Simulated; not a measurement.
# EuZnGe (P6_3/mmc): the equilibrium volume, part 2 of 2

Aim: the volume at which the pressure of EuZnGe (P6_3/mmc) vanishes.

DFT PBEsol, scalar-relativistic, plane waves, PAW.

### Step 3. Relaxing cell and atoms

The input, input.yaml:

```yaml
crystal:
  lattice:
    - [4.29534101, 0.0, 0.0]
    - [-2.1476705, 3.71987443, 0.0]
    - [0.0, 0.0, 17.18429866]
  atoms:
    - { symbol: Eu, position: [0.0, 0.0, 0.0], spin: 7.41 }
    - { symbol: Eu, position: [0.0, 0.0, 0.5], spin: 7.41 }
    - { symbol: Eu, position: [0.0, 0.0, 0.75], spin: 7.44 }
    - { symbol: Eu, position: [0.0, 0.0, 0.25], spin: 7.44 }
    - { symbol: Ge, position: [0.3333333333, 0.6666666667, 0.87599] }
    - { symbol: Ge, position: [0.6666666667, 0.3333333333, 0.12401] }
    - { symbol: Ge, position: [0.6666666667, 0.3333333333, 0.37599] }
    - { symbol: Ge, position: [0.3333333333, 0.6666666667, 0.62401] }
    - { symbol: Zn, position: [0.6666666667, 0.3333333333, 0.874685] }
    - { symbol: Zn, position: [0.3333333333, 0.6666666667, 0.125315] }
    - { symbol: Zn, position: [0.3333333333, 0.6666666667, 0.374685] }
    - { symbol: Zn, position: [0.6666666667, 0.3333333333, 0.625315] }
basis:
  ecutwfc: 420
kpoints:
  mp_grid: { grid: [9, 9, 2] }
hamiltonian:
  xc: pbesol
scf:
  occupations: { method: gaussian, width: 0.05 }
  lower_state_search: "off"
output:
  forces: true
  stress: true
  eigenvalues: true
  populations: true
  hubbard: { sites: [{ species: Eu, l: f }] }
magnetization:
  spin_polarized: true
relax:
  adjacent_minimum: "off"
  f_tol: 0.005
  max_steps: 80
  cell: { stress_tol: 0.05 }
```

Command:

```sh
dft run input.yaml --threads 8 --pin off --max-ram 14336MiB --backend cpu --events-out ev --progress --plain --runs-dir out
```

Standard output:

```text
Warning: RAYON_NUM_THREADS=8 ignored (pool sized by the plan → 8); use --threads N
Eu: projections on atomic orbitals take those of the free atom [Kr 4d10] 4f7 5s2 5p6 5d0 6s2, of charge +0.00 (hamiltonian.pseudopotentials.projection_atoms); the dataset's partial waves leave at most 1.0e-3 of an orbital's norm unspanned inside its sphere
Engine: dft, aarch64-unknown-linux-gnu
Pseudopotentials: kind: paw
Pseudopotential: Eu, paw, valence charge 17, recommended cutoff 420 eV (normal), Eu.paw
Pseudopotential: Ge, paw, valence charge 14, recommended cutoff 420 eV (normal), Ge.paw
Pseudopotential: Zn, paw, valence charge 12, recommended cutoff 420 eV (normal), Zn.paw
Functional definition: PBEsol
  exchange = pbesol_x
  correlation = pbesol_c
Crystal: 12 atoms, lattice volume = 274.573 Å³
Basis set: ecut = 420 eV, 5331 PW (Γ), exchange–correlation on 60×60×240 points (8 copies of the dense FFT grid, shifted against one another)
Bands: 122, of which v1, the nominal top of the filled ones, is band 86 counted from 1 (85 counted from 0)
Symmetry: 24 space group operations
Space group: P63/mmc (ITA 194), of the structure as read, at distance tolerance 6.5e-5 Å
Magnetic group: BNS 194.263 (UNI 1493), of the structure as read, at distance tolerance 6.5e-5 Å
k-points: 24 of 162
Non-local potential: Eu, projectors of the file, l = 0: 3, l = 1: 2, l = 2: 2, l = 3: 3
Non-local potential: Ge, projectors of the file, l = 0: 2, l = 1: 2, l = 2: 3, l = 3: 1
Non-local potential: Zn, projectors of the file, l = 0: 2, l = 1: 2, l = 2: 3, l = 3: 1
PAW form: soft (Blöchl's): semilocal exchange-correlation on the pseudo side does not see the compensation charge
PAW frozen core: Eu, regenerated for the run's functional, and the local potential with it (the file was generated under x = pbe(κ = 0.804, μ = 0.2195149727645171), c = pbe(β = 0.06672455060314922))
PAW frozen core: Ge, regenerated for the run's functional, and the local potential with it (the file was generated under x = pbe(κ = 0.804, μ = 0.2195149727645171), c = pbe(β = 0.06672455060314922))
PAW frozen core: Zn, regenerated for the run's functional, and the local potential with it (the file was generated under x = pbe(κ = 0.804, μ = 0.2195149727645171), c = pbe(β = 0.06672455060314922))
PAW one-centre angular grid: Eu, 590 points (default); XC on 64 Gauss nodes
PAW one-centre angular grid: Ge, 590 points (default); XC on 64 Gauss nodes
PAW one-centre angular grid: Zn, 590 points (default); XC on 64 Gauss nodes
Initial density: superposition of atomic densities (chi_scale 0.1, normalization cell)
Starting moments: Σ|m| = 29.7 μB on 4 of 12 sites
Initial wavefunctions: pseudopotential atomic-orbital guess
Functional: x = pbesol(κ = 0.804, μ = 0.12345679012345678), c = pbesol(β = 0.046)
SCF iter   1: F=—  HF=-64796.265624 eV  |F-HF|=—  |Δ(HF+E_count)|=         —  Δρ=2.37e-1 (↑2.37e-1 ↓1.78e-1)  dr2=1.76e1  dr2_m=1.07e2  M=29.102 μB ∫|m|=29.815 μB  β_m=1.00  ethr=3.10e-3  ⟨swp⟩=6.0  Hψ=22498  notcnv=0  defer=58
preconditioner: auto → Kerker (q_TF=auto, 2.524 Å⁻¹)  [metal: Δε(μ)=0.009 eV  Ē_g=13.584 eV  σ=0.050 eV  W_gap=0.10  n_scr=78 (ndim 8)  ℏωp=28.7 eV  f_vac=0.000  D(μ)=8.56/eV (n_scr^D=66)]
spin=Collinear: Kerker preconditioning applied to the charge; magnetization (m = ρ↑ − ρ↓) channel mixes plain (no charge-response kernel on spin).
SCF iter   2: F=—  HF=-64772.167227 eV  |F-HF|=—  |Δ(HF+E_count)|=    2.41e1  Δρ=2.76e-2 (↑2.76e-2 ↓2.06e-2)  dr2=2.46e0  dr2_m=1.09e0  M=28.088 μB ∫|m|=28.848 μB  β_m=1.00  ethr=3.10e-3  ⟨swp⟩=3.5  Hψ=14936  notcnv=0  defer=779
SCF iter   3: F=—  HF=-64784.405090 eV  |F-HF|=—  |Δ(HF+E_count)|=    1.22e1  Δρ=1.19e-2 (↑1.19e-2 ↓8.82e-3)  dr2=1.49e0  dr2_m=3.40e-2  M=28.081 μB ∫|m|=28.784 μB  β_m=1.00  ethr=1.43e-3  ⟨swp⟩=2.2  Hψ=9607  notcnv=0  defer=787
SCF iter   4: F=—  HF=-64792.960735 eV  |F-HF|=—  |Δ(HF+E_count)|=    8.56e0  Δρ=7.65e-2 (↑7.65e-2 ↓4.37e-3)  dr2=1.64e1  dr2_m=3.83e0  M=26.489 μB ∫|m|=26.962 μB  β_m=0.30  ethr=8.65e-4  ⟨swp⟩=4.7  Hψ=14743  notcnv=0  defer=790
SCF iter   5: F=—  HF=-64797.724112 eV  |F-HF|=—  |Δ(HF+E_count)|=    4.76e0  Δρ=4.24e-2 (↑4.24e-2 ↓7.89e-3)  dr2=5.34e0  dr2_m=1.13e0  M=27.329 μB ∫|m|=27.807 μB  β_m=0.30  ethr=8.65e-4  ⟨swp⟩=4.1  Hψ=12676  notcnv=0  defer=764
SCF iter   6: F=—  HF=-64800.082365 eV  |F-HF|=—  |Δ(HF+E_count)|=    2.36e0  Δρ=7.51e-3 (↑5.45e-3 ↓7.51e-3)  dr2=3.15e-1  dr2_m=1.71e-2  M=27.937 μB ∫|m|=28.480 μB  β_m=1.00  ethr=8.65e-4  ⟨swp⟩=3.6  Hψ=10861  notcnv=0  defer=757
SCF iter   7: F=—  HF=-64801.299524 eV  |F-HF|=—  |Δ(HF+E_count)|=    1.22e0  Δρ=7.29e-3 (↑7.29e-3 ↓4.07e-3)  dr2=5.52e-2  dr2_m=7.04e-2  M=28.109 μB ∫|m|=28.763 μB  β_m=1.00  ethr=1.83e-4  ⟨swp⟩=2.7  Hψ=10199  notcnv=0  defer=781
SCF iter   8: F=—  HF=-64801.924499 eV  |F-HF|=—  |Δ(HF+E_count)|=   6.25e-1  Δρ=1.04e-2 (↑1.04e-2 ↓1.38e-3)  dr2=3.14e-1  dr2_m=5.63e-2  M=28.168 μB ∫|m|=28.830 μB  β_m=1.00  ethr=3.21e-5  ⟨swp⟩=2.6  Hψ=10463  notcnv=0  defer=787
SCF iter   9: F=—  HF=-64802.278927 eV  |F-HF|=—  |Δ(HF+E_count)|=   3.54e-1  Δρ=6.52e-3 (↑6.52e-3 ↓1.55e-3)  dr2=1.37e-1  dr2_m=2.10e-2  M=28.114 μB ∫|m|=28.757 μB  β_m=1.00  ethr=3.21e-5  ⟨swp⟩=3.0  Hψ=10919  notcnv=0  defer=793
SCF iter  10: F=—  HF=-64802.417424 eV  |F-HF|=—  |Δ(HF+E_count)|=   1.38e-1  Δρ=3.42e-3 (↑3.42e-3 ↓7.96e-4)  dr2=2.96e-2  dr2_m=9.51e-3  M=28.049 μB ∫|m|=28.659 μB  β_m=0.30  ethr=3.21e-5  ⟨swp⟩=3.0  Hψ=9212  notcnv=0  defer=796
Mixer restart at iter 10: flushing history
spin-set hold released at iteration 10 (site moments contracting): the magnetisation degrees of freedom join the quasi-Newton model from the next iteration; the mixer history was flushed
SCF iter  11: F=—  HF=-64802.477674 eV  |F-HF|=—  |Δ(HF+E_count)|=   6.03e-2  Δρ=6.62e-3 (↑6.62e-3 ↓7.68e-4)  dr2=1.46e-1  dr2_m=2.71e-2  M=28.101 μB ∫|m|=28.742 μB  β_m=0.41  ethr=1.72e-5  ⟨swp⟩=3.7  Hψ=10538  notcnv=0  defer=797  recentre
SCF iter  12: F=—  HF=-64802.500183 eV  |F-HF|=—  |Δ(HF+E_count)|=   2.25e-2  Δρ=5.92e-3 (↑5.92e-3 ↓6.62e-4)  dr2=1.33e-1  dr2_m=2.16e-2  M=28.086 μB ∫|m|=28.720 μB  β_m=0.30  ethr=1.72e-5  ⟨swp⟩=3.8  Hψ=10528  notcnv=0  defer=791
SCF iter  13: F=—  HF=-64802.551145 eV  |F-HF|=—  |Δ(HF+E_count)|=   5.10e-2  Δρ=1.65e-2 (↑1.65e-2 ↓4.69e-4)  dr2=8.51e-1  dr2_m=1.77e-1  M=27.973 μB ∫|m|=28.545 μB  β_m=0.32  ethr=1.72e-5  ⟨swp⟩=4.5  Hψ=12814  notcnv=0  defer=791  recentre
SCF iter  14: F=—  HF=-64802.522135 eV  |F-HF|=—  |Δ(HF+E_count)|=   2.90e-2  Δρ=3.12e-3 (↑3.12e-3 ↓4.06e-4)  dr2=3.70e-2  dr2_m=6.12e-3  M=28.086 μB ∫|m|=28.724 μB  β_m=0.54  ethr=1.72e-5  ⟨swp⟩=4.1  Hψ=13061  notcnv=0  defer=790
SCF iter  15: F=—  HF=-64802.526658 eV  |F-HF|=—  |Δ(HF+E_count)|=   4.52e-3  Δρ=7.69e-4 (↑7.69e-4 ↓1.32e-4)  dr2=1.77e-3  dr2_m=4.37e-4  M=28.084 μB ∫|m|=28.725 μB  β_m=0.53  ethr=1.72e-5  ⟨swp⟩=2.3  Hψ=6658  notcnv=0  defer=787
SCF iter  16: F=—  HF=-64802.526955 eV  |F-HF|=—  |Δ(HF+E_count)|=   2.97e-4  Δρ=4.46e-4 (↑4.46e-4 ↓2.58e-5)  dr2=5.98e-4  dr2_m=1.29e-4  M=28.085 μB ∫|m|=28.732 μB  β_m=0.77  ethr=1.03e-6  ⟨swp⟩=1.3  Hψ=5451  notcnv=0  defer=786
SCF iter  17: F=—  HF=-64802.526965 eV  |F-HF|=—  |Δ(HF+E_count)|=   9.87e-6  Δρ=4.17e-4 (↑4.17e-4 ↓2.43e-5)  dr2=6.11e-4  dr2_m=1.08e-4  M=28.086 μB ∫|m|=28.735 μB  β_m=0.70  ethr=3.48e-7  ⟨swp⟩=1.5  Hψ=5336  notcnv=0  defer=786
SCF iter  18: F=—  HF=-64802.526944 eV  |F-HF|=—  |Δ(HF+E_count)|=   2.10e-5  Δρ=1.67e-4 (↑1.67e-4 ↓6.51e-6)  dr2=1.09e-4  dr2_m=1.70e-5  M=28.087 μB ∫|m|=28.737 μB  β_m=0.46  ethr=3.48e-7  ⟨swp⟩=1.0  Hψ=5070  notcnv=0  defer=786
SCF iter  19: F=—  HF=-64802.526936 eV  |F-HF|=—  |Δ(HF+E_count)|=   8.02e-6  Δρ=4.14e-5 (↑4.14e-5 ↓3.84e-6)  dr2=6.12e-6  dr2_m=1.11e-6  M=28.087 μB ∫|m|=28.737 μB  β_m=0.42  ethr=6.34e-8  ⟨swp⟩=1.3  Hψ=5108  notcnv=0  defer=786
SCF iter  20: F=—  HF=-64802.526629 eV  |F-HF|=—  |Δ(HF+E_count)|=   3.07e-4  Δρ=1.01e-5 (↑1.01e-5 ↓1.88e-6)  dr2=2.23e-7  dr2_m=7.23e-8  M=28.087 μB ∫|m|=28.738 μB  β_m=0.46  ethr=3.56e-9  ⟨swp⟩=1.6  Hψ=5632  notcnv=0  defer=786
iter 21 did not close the SCF: its close was put off until two iterations running show no level that it waits for move by more than its bar (scf_convergence_deferred on its scf_iter line)
SCF iter  21: F=-64802.526628 eV  HF=-64802.526629 eV  |F-HF|=8.63e-8  |Δ(HF+E_count)|=   2.79e-9  Δρ=5.43e-6 (↑5.43e-6 ↓1.21e-6)  dr2=9.93e-8  dr2_m=1.84e-8  M=28.087 μB ∫|m|=28.738 μB  β_m=0.42  ethr=5.81e-11  ⟨swp⟩=12.3  Hψ=29287  notcnv=0
iter 22 did not close the SCF: its close was put off until two iterations running show no level that it waits for move by more than its bar (scf_convergence_deferred on its scf_iter line)
SCF iter  22: F=-64802.526629 eV  HF=-64802.526629 eV  |F-HF|=1.35e-8  |Δ(HF+E_count)|=   1.56e-9  Δρ=1.68e-6 (↑1.68e-6 ↓6.51e-7)  dr2=1.76e-8  dr2_m=2.14e-9  M=28.087 μB ∫|m|=28.738 μB  β_m=0.47  ethr=5.78e-11  ⟨swp⟩=2.1  Hψ=15666  notcnv=0
SCF iter  23: F=-64802.526629 eV  HF=-64802.526629 eV  |F-HF|=8.32e-9  |Δ(HF+E_count)|=  6.26e-10  Δρ=1.56e-6 (↑1.56e-6 ↓3.57e-7)  dr2=1.00e-8  dr2_m=1.62e-9  M=28.087 μB ∫|m|=28.738 μB  ethr=1.03e-11  ⟨swp⟩=1.8  Hψ=13689  notcnv=0
SCF 1 converged in 23 iterations: F = -64802.526629 eV  dr2 = 1.00e-8
relax step   1: F+E_penalty+E_count = -64802.52662853 eV  Δ(F+E_penalty+E_count) = +0.000e0 eV  max|allowed force component| = 1.062e-1 eV/Å  Δτ_max = 0.0000 Å  P = -2.952 GPa  Ω = 274.573 Å³  (23 SCF iters, dr2 threshold 1.00e-7 eV, accepted)
[... from here on, the SCF cycles and remarks between the steps are left out ...]
relax step   2: F+E_penalty+E_count = -64802.67912395 eV  Δ(F+E_penalty+E_count) = -1.525e-1 eV  max|allowed force component| = 4.635e-2 eV/Å  Δτ_max = 0.0339 Å  P = -0.039 GPa  Ω = 259.498 Å³  energy of the carried Pulay correction = +6.288e-3 eV  (14 SCF iters, dr2 threshold 1.20e-6 eV, accepted)
relax step   3: F+E_penalty+E_count = -64802.68218659 eV  Δ(F+E_penalty+E_count) = -3.063e-3 eV  max|allowed force component| = 3.024e-2 eV/Å  Δτ_max = 0.0102 Å  P = +0.010 GPa  Ω = 259.646 Å³  energy of the carried Pulay correction = +6.225e-3 eV  (10 SCF iters, dr2 threshold 1.34e-7 eV, accepted)
relax step   4: F+E_penalty+E_count = -64802.68347475 eV  Δ(F+E_penalty+E_count) = -1.288e-3 eV  max|allowed force component| = 7.716e-3 eV/Å  Δτ_max = 0.0172 Å  P = +0.020 GPa  Ω = 259.695 Å³  energy of the carried Pulay correction = +6.204e-3 eV  (12 SCF iters, dr2 threshold 5.71e-8 eV, accepted)
relax step   5: F+E_penalty+E_count = -64802.68353415 eV  Δ(F+E_penalty+E_count) = -5.940e-5 eV  max|allowed force component| = 6.680e-3 eV/Å  Δτ_max = 0.0060 Å  P = +0.011 GPa  Ω = 259.663 Å³  energy of the carried Pulay correction = +6.217e-3 eV  (12 SCF iters, dr2 threshold 3.72e-9 eV, accepted)
relax step   6: F+E_penalty+E_count = -64802.68355542 eV  Δ(F+E_penalty+E_count) = -2.127e-5 eV  max|allowed force component| = 2.547e-4 eV/Å  Δτ_max = 0.0025 Å  P = -0.000 GPa  Ω = 259.705 Å³  energy of the carried Pulay correction = +6.200e-3 eV  (12 SCF iters, dr2 threshold 2.79e-9 eV, accepted)
relax step   7: F+E_penalty+E_count = -64802.67739196 eV  Δ(F+E_penalty+E_count) = +6.163e-3 eV  max|allowed force component| = 2.406e-4 eV/Å  Δτ_max = 0.0000 Å  P = -0.002 GPa  Ω = 259.705 Å³  stress off target by 4.60e-3 GPa  SCF on the basis re-selected at this cell (its energy is not comparable with the rows above)  (11 SCF iters)
basis re-selected at this cell: Δ(F+E_penalty+E_count) = +6.163e-3 eV, ΔP = -0.002 GPa vs the last step (what re-selecting the basis moved, of the pressure what is left beyond the Pulay correction that the steps carried, after the strain that the cell walked since its last selection, with what the two solves' SCF thresholds leave and, on support functions, any second-order correction that the steps lacked; it is no measure of the basis error at this ecutwfc). This SCF's stress stands 4.60e-3 GPa from its target on what of the cell is left free (relax.cell.stress_tol is 5.00e-2 GPa) and its largest allowed force component is 2.41e-4 eV/Å (relax.f_tol is 5.00e-3 eV/Å): within both
SCF converged after 11 iterations
Magnetization: 28.0793 μB (100.0397 up, 71.9603 down)
Absolute magnetization: 28.7222 μB (∫|ρ↑−ρ↓|, with the PAW one-centre terms)
Spin contamination: 0.2254 ħ² per cell (⟨S²⟩ above its minimum at these occupations)
Per-site moments (μB) at R_I (Å): [(6.698092332322588, 1.310302691484143), (6.698092332322592, 1.3103026914841425), (6.744006773919367, 1.3204344442368585), (6.744006773919368, 1.320434444236859), (-0.047388423007793994, 1.0083788117370702), (-0.047388423007793716, 1.0083788117370704), (-0.047388423007793855, 1.0083788117370704), (-0.04738842300779393, 1.0083788117370702), (0.016893657647662094, 1.0083788117370702), (0.01689365764766089, 1.0083788117370704), (0.01689365764766131, 1.0083788117370704), (0.016893657647661924, 1.0083788117370702)]
Free energy (F): -64802.677392 eV
Harris-Foulkes:  -64802.677392 eV  (|F-HF|=8.00e-11)
Internal energy: -64802.663412 eV  (E = F + TS)
E sigma→0 (E₀):  -64802.670402 eV
Entropy (-TS):   -0.013980 eV (-1.165 meV/atom)
Fermi energy:    11.310634 eV
--- Per-component energies (eV) ---
  E_band       = -193.154820
  E_kinetic    = 2405.484278
  E_local      = -22874.305651  (includes V_loc(G=0)·N_el)
  E_nonlocal   = 5983.639719
  E_hartree    = 9633.595788
  E_xc         = -1565.538051
  E_vxc        = -1302.978320  (∫ρ·V_xc dr)
  E_paw        = -40189.171707  (= ΣΔE_a)
  E_vpaw       = -3672.187350  (= ΣTr[D̂ρ^β])
  E_aug_tail   = -0.000191  (compensation charges beyond the density's cutoff)
  E_ewald      = -18205.576085
  E_core_change = 9.208489  (= ΣΔE_core)
  E_smearing   = -0.013980  (= −TS)
  E_closure    = -0.000000  (closes the sum)
  Σ components = -64802.677392   (vs F -64802.677392, Δ=0.00e0)
--- Forces (eV/Å), atoms counted from 1 ---
  atom   1  Eu    -0.00000000     0.00000000     0.00000000
  atom   2  Eu    -0.00000000     0.00000000     0.00000000
  atom   3  Eu    -0.00000000     0.00000000     0.00000000
  atom   4  Eu     0.00000000    -0.00000000     0.00000000
  atom   5  Ge     0.00000000    -0.00000000    -0.00017025
  atom   6  Ge    -0.00000000     0.00000000     0.00017025
  atom   7  Ge    -0.00000000     0.00000000    -0.00017025
  atom   8  Ge     0.00000000    -0.00000000     0.00017025
  atom   9  Zn    -0.00000000     0.00000000    -0.00024060
  atom  10  Zn     0.00000000    -0.00000000     0.00024060
  atom  11  Zn     0.00000000    -0.00000000    -0.00024060
  atom  12  Zn     0.00000000     0.00000000     0.00024060
  max |Σ_I F_I| component: 5.44e-17 eV/Å
--- Stress (GPa, compression-positive) ---
       -0.000118      -0.000000       0.000000
       -0.000000      -0.000118       0.000000
        0.000000       0.000000      -0.004604
  P = ⅓ Tr σ = -0.0016 GPa (-0.016 kbar)
--- Band table (eV; the first three rows and the last of 48) ---
  k-point 0 ↑: bands = ["-29.7742", "-29.7741", "-29.7271", "-29.7269", "-12.4440", "-12.4440", "-12.4436", "-12.4436", "-12.4431", "-12.4431", "-12.4427", "-12.4427", "-12.4032", "-12.4032", "-12.4027", "-12.4027", "-12.4022", "-12.4022", "-12.4017", "-12.4017", "-12.3987", "-12.3986", "-12.3976", "-12.3975", "-8.6641", "-8.5800", "-8.5657", "-8.4784", "-8.4340", "-8.4340", "-8.4331", "-8.4331", "-8.3716", "-8.3716", "-8.3706", "-8.3706", "1.2136", "1.6021", "1.6515", "2.1029", "3.8465", "3.8465", "3.8618", "3.8618", "3.8650", "3.8650", "3.8808", "3.8808", "4.0552", "4.0552", "4.0649", "4.0649", "4.0675", "4.0757", "4.0757", "4.0863", "4.0863", "4.1487", "4.1662", "4.3448", "7.0798", "8.4656", "8.5648", "10.5000", "10.5923", "10.5923", "10.6682", "10.6682", "10.6852", "10.6852", "10.7089", "10.7089", "10.8003", "10.8304", "10.8931", "10.9248", "10.9991", "10.9991", "11.0011", "11.0176", "11.0292", "11.0324", "11.0324", "11.0409", "11.0409", "11.0472", "11.0472", "11.0896", "11.0896", "11.0938", "11.0938", "11.1213", "11.1214", "11.3452", "11.3917", "11.3917", "11.5051", "11.5051", "11.7796", "12.4100", "12.4100", "12.6435", "12.6655", "12.6655", "12.6666", "13.0966", "13.1064", "13.2255", "13.2255", "13.5237", "13.5237", "13.5400", "13.5400", "13.6219", "13.8616", "14.8457", "14.8457", "15.0866", "15.0866", "15.3350", "15.3350", "15.3662"]
[... 3 lines left out ...]
--- Relaxed structure (6 steps of the walk, 6 accepted, 1 SCFs on fresh bases) ---
  F+E_penalty+E_count = -64802.67739196 eV   max|allowed force component| = 2.406e-4 eV/Å   (the final SCF, on the basis selected at the relaxed cell)
  cell:  # Å, volume = 259.7047 Å³
    - [4.231314784846982, -2.843721491258552e-9, 0.0]
    - [-2.1156573899607567, 3.664426096508034, 0.0]
    - [0.0, 0.0, 16.749372487514485]
  atoms:
    - { symbol: Eu, position: [3.4110756355726867e-34, 3.0201394207313767e-35, 3.36493894862821e-20] }
    - { symbol: Eu, position: [1.490817177550881e-34, -4.7459692863373074e-35, 0.4999999999999999] }
    - { symbol: Eu, position: [-4.197675064898158e-33, 3.977973309203191e-33, 0.7499999999999999] }
    - { symbol: Eu, position: [3.460545585473389e-33, -4.858132574608005e-33, 0.24999999999999994] }
    - { symbol: Ge, position: [0.33333333333333337, 0.6666666666666665, 0.8787839436573635] }
    - { symbol: Ge, position: [0.6666666666666666, 0.3333333333333332, 0.12121605634263621] }
    - { symbol: Ge, position: [0.6666666666666666, 0.3333333333333332, 0.37878394365736373] }
    - { symbol: Ge, position: [0.33333333333333337, 0.6666666666666665, 0.6212160563426362] }
    - { symbol: Zn, position: [0.6666666666666666, 0.3333333333333332, 0.8734977564727554] }
    - { symbol: Zn, position: [0.33333333333333337, 0.6666666666666665, 0.12650224352724432] }
    - { symbol: Zn, position: [0.33333333333333337, 0.6666666666666665, 0.3734977564727556] }
    - { symbol: Zn, position: [0.6666666666666666, 0.3333333333333332, 0.6265022435272443] }
--- Löwdin populations: 12 sites ---
  site symbol       q [e]    m [muB]
     0     Eu     17.2078     7.0335
     1     Eu     17.2078     7.0335
     2     Eu     17.2325     7.1592
     3     Eu     17.2325     7.1592
     4     Ge     14.8870    -0.1260
     5     Ge     14.8870    -0.1260
     6     Ge     14.8870    -0.1260
     7     Ge     14.8870    -0.1260
     8     Zn     10.6769     0.0024
     9     Zn     10.6769     0.0024
    10     Zn     10.6769     0.0024
    11     Zn     10.6769     0.0024
  spilling = 0.005023 (of n_electrons = 172.000000)
--- Occupation matrices: 4 shells (Löwdin-built; ε = 2.00e-2, provisional) ---
  Eu0 f_4F: site group D3d (-3m)
  Eu0 f_4F up     Tr n = 6.7211  λ = 0.945 0.945 0.949 0.960 0.973 0.973 0.976  [7× z3 0.14 Eu(0.57)]
  Eu0 f_4F dn     Tr n = 0.0349  λ = 0.002 0.003 0.005 0.005 0.006 0.007 0.007  [7× z3 0.14 Eu(0.57)]
  Eu1 f_4F: site group D3d (-3m)
  Eu1 f_4F up     Tr n = 6.7211  λ = 0.945 0.945 0.949 0.960 0.973 0.973 0.976  [7× z3 0.14 Eu(0.57)]
  Eu1 f_4F dn     Tr n = 0.0349  λ = 0.002 0.003 0.005 0.005 0.006 0.007 0.007  [7× z3 0.14 Eu(0.57)]
  Eu2 f_4F: site group D3h (-6m2)
  Eu2 f_4F up     Tr n = 6.7355  λ = 0.944 0.961 0.962 0.962 0.963 0.963 0.980  [7× z3 0.14 E''(0.29)]
  Eu2 f_4F dn     Tr n = 0.0315  λ = 0.002 0.003 0.004 0.004 0.004 0.007 0.007  [7× z3 0.14 E''(0.29)]
  Eu3 f_4F: site group D3h (-6m2)
  Eu3 f_4F up     Tr n = 6.7355  λ = 0.944 0.961 0.962 0.962 0.963 0.963 0.980  [7× z3 0.14 E''(0.29)]
  Eu3 f_4F dn     Tr n = 0.0315  λ = 0.002 0.003 0.004 0.004 0.004 0.007 0.007  [7× z3 0.14 E''(0.29)]
  Tr n, λ and their labels are of the run-group-symmetrised matrices; stabiliser: 24 of 48 elements of G0×{1,Θ} (closed), max defect 5.2e-15 at τ = 4.2e-3
```

It took 2.7 min on 8 threads of Arm Neoverse V1, shared host; peak memory 2.4 GiB.

How the relaxation went:

| step | energy from step 1 (meV/atom) | largest force component (eV/Å) | pressure (GPa) | volume (Å³/atom) |
| --- | --- | --- | --- | --- |
| 1 | 0.0 | 0.106 | -2.95 | 22.881 |
| 2 | -12.7 | 0.046 | -0.04 | 21.625 |
| 3 | -13.0 | 0.030 | 0.01 | 21.637 |
| 4 | -13.1 | 0.008 | 0.02 | 21.641 |
| 5 | -13.1 | 0.007 | 0.01 | 21.639 |
| 6 | -13.1 | 0.000 | 0.00 | 21.642 |
| 7 | -12.6 | 0.000 | 0.00 | 21.642 |

Step 1 is the start. Step 7 repeats the geometry before it on a plane-wave basis chosen anew for the final cell, which shifts the energy by +0.5 meV/atom.

This gives: volume 21.642 Å³/atom, pressure 0.00 GPa, no gap, spin moments in the atoms' spheres Eu 6.70, 6.74 μB.

### Step 4. The cell, before and after

The cell before and after:

| cell as typed | before | after | change |
| --- | --- | --- | --- |
| a (Å) | 4.295 | 4.231 | -1.5 % |
| b (Å) | 4.295 | 4.231 | -1.5 % |
| c (Å) | 17.184 | 16.749 | -2.5 % |
| volume (Å³/atom) | 22.881 | 21.642 | -5.4 % |
| shortest distance (Å) | 2.480 | 2.445 | -1.4 % |
| space group | P6_3/mmc | P6_3/mmc | same |

### Step 5. What came out

The summary covers parts 1 to 2. Changes of volume or cell count from the first structure of part 1.

```
               quantity                                                                        value
                 volume                                                               21.642 Å³/atom
               pressure                                                                     0.00 GPa
      conventional cell  a = 4.231 Å, b = 4.231 Å, c = 16.749 Å, α = 90.00°, β = 90.00°, γ = 120.00°
        gap on the mesh                                                                 none (metal)
spin moments in spheres                                                             Eu 6.70, 6.74 μB
```

What this shows: Over the 2 runs shown the cell moved from 22.88 to 21.64 Å³/atom, a change of -5.4 %, where the pressure is zero within 0.01 GPa. No U acts on the 4f shell, so its levels can lie too near the Fermi level. Spin–orbit coupling is left out, though the cell holds Eu; it splits the 4f levels.
